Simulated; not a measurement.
**Fermi surface of YAl$_{3}$ (Pm-3m)**

```
Y Al
1.0
     4.18620    0.00000    0.00000
     0.00000    4.18620    0.00000
     0.00000    0.00000    4.18620
Y Al
1 3
Direct
  0.00000 0.00000 0.00000
  0.00000 0.50000 0.50000
  0.50000 0.50000 0.00000
  0.50000 0.00000 0.50000
```

Unless marked otherwise, the numbers come from LDA, all-electron LAPW, scalar-relativistic. k mesh 8×8×8, fine mesh 10×10×10, Fermi-Dirac smearing of 0.080 eV, basis error target 1 meV/atom. The cell was relaxed by PAW under this functional. The structure is one entry of a database and needn't be the stable phase.

Levels and slopes are solved on a 10×10×10 mesh, and each state is taken as quadratic over its cell.

**Question.** What is the density of states at the Fermi level, and which bare Sommerfeld coefficient follows?

**Answer.** N(E_F) = 0.301 states/eV/atom (both spins), so γ = (π²/3) k_B² N(E_F) = 0.711 mJ/(mol-atom K²) without electron-phonon or spin-fluctuation enhancement.

**Question.** What Drude plasma energy and σ/τ do the band velocities give?

**Answer.** (ħω_p,α)² = (e²/ε₀VN_k) Σ_nkσ (∂E/∂k_α)² δ(E − E_F) gives ħω_p = (6.06, 6.06, 6.06) eV along x, y, z, and σ/τ = ε₀ω_p² = 7.5×10²⁰ Ω⁻¹m⁻¹s⁻¹ along x. Weighted by the density of states, the mean Fermi speed is 0.842×10⁶ m/s; the surface has an area of 11.3 Å⁻² for each spin direction.

**Question.** Which bands cross the Fermi level, and what do they carry?

**Answer.** 

| band | filled part | N (states/eV/cell) | speed (10⁶ m/s) | 5th to 95th percentile | area (Å⁻²) | filling |
| --- | --- | --- | --- | --- | --- | --- |
| 1 | 0.79 | 0.916 | 0.683 | 0.27 to 1.14 | 6.96 | partly filled |
| 2 | 0.21 | 0.29 | 1.34 | 1.20 to 1.71 | 4.34 | partly filled |

**Question.** Map the plane k₃ = 0 of the mesh: how many bands lie under the Fermi level at each point, counted from the least on the plane?

**Answer.** k₁ runs to the right and k₂ upwards, each from −½ to ½ with 0 in the middle (the axes needn't be at right angles):
```
1110000011
1110000011
0000111000
0001111100
0001111100
0001111100
0000111000
1110000011
1110000011
1110000011
```

**Question.** On PAW files the program sums the optical response inside the mesh cells, interband lines and its own Drude term. Where does ε₁ rise through zero (a sharp plasmon if ε₂ is small there), and how much light is reflected?

**Answer.** 

```json
{
 "Fine mesh": "10, 10, 10",
 "Window top": "25 eV",
 "Line width": "0.2 eV",
 "Drude damping": "0.05 eV",
 "ε₁ rises through zero at x": "1.04, 14.6 eV",
 "ε₂ there x": "16.29, 0.09",
 "Plasma energy (x, y, z)": "5.862, 5.862, 5.862 eV",
 "Reflectivity at 1 eV, x-polarised": "0.5372",
 "Reflectivity at 2 eV, x-polarised": "0.6098",
 "Reflectivity at 3 eV, x-polarised": "0.6622"
}
```

The plasma energy here is the program's own sum at the run's smearing; it differs from the value above by up to 3 %, through mesh and smearing.

**Question.** What does PAW give for the same cell?

**Answer.** N(E_F) = 0.302 states/eV/atom and ħω_p,x = 6.05 eV.

Keep in mind: these sums move with the mesh, by several per cent and more for small sheets; frozen-core PAW files fitted under PBE, their cores solved anew for the functional of the run.

Run times: of two timed runs behind this (LDA band structure; inputs of 4 atoms), the shorter needed 84 s of wall time and the longer 2.5 min, on 2 threads of Intel Xeon at 2.5 GHz (Skylake/Cascade Lake). Launch command: `dft run input.yaml --threads 2 --pin off --max-ram 6144MiB --backend cpu --events-out ev --progress --plain --runs-dir out`. The hosts were shared, and the program was a development build.
